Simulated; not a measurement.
## How the vibrations of Ti change with volume

Method: DFT PBEsol, scalar-relativistic, plane waves, PAW. Cutoff 420 eV, 18×18×10 k-points (Γ-centred), Fermi-Dirac smearing of 0.15 eV. No spin polarisation. Phonons by linear response, acoustic sum rule imposed.

Equilibrium structure at this level:
```
Ti
1.0
     2.90220    0.00000    0.00000
    -1.45110    2.51338    0.00000
     0.00000    0.00000    4.60204
Ti
2
Direct
  0.33333 0.66667 0.25000
  0.66667 0.33333 0.75000
```

In a metal, frequencies depend on the k mesh and the smearing, soft modes most.

Cells at 0.98 and 1.02 times the equilibrium volume were relaxed in shape and atoms as far as symmetry leaves them free; γ = −d ln ν / d ln V, modes matched by rank.

(1) Give the optical frequencies at Γ (cm⁻¹) at the three volumes and the mode Grüneisen parameters.

(2) What pressures hold the two strained cells, and what bulk modulus follows?

## Answers

(1)
```json
{"0.98 V": "108", "V": "109", "1.02 V": "111", "γ": "-0.57", "degeneracy": "2"}
{"0.98 V": "219", "V": "208", "1.02 V": "196", "γ": "2.84", "degeneracy": "1"}
```

(2) 2.45 GPa at 0.98 V and -2.24 GPa at 1.02 V, so B = −dP/d ln V ≈ 117 GPa.

Cost: 6 runs of about 2.7 core-minutes in all, on Intel Xeon 6975P-C (Granite Rapids) (shared hosts).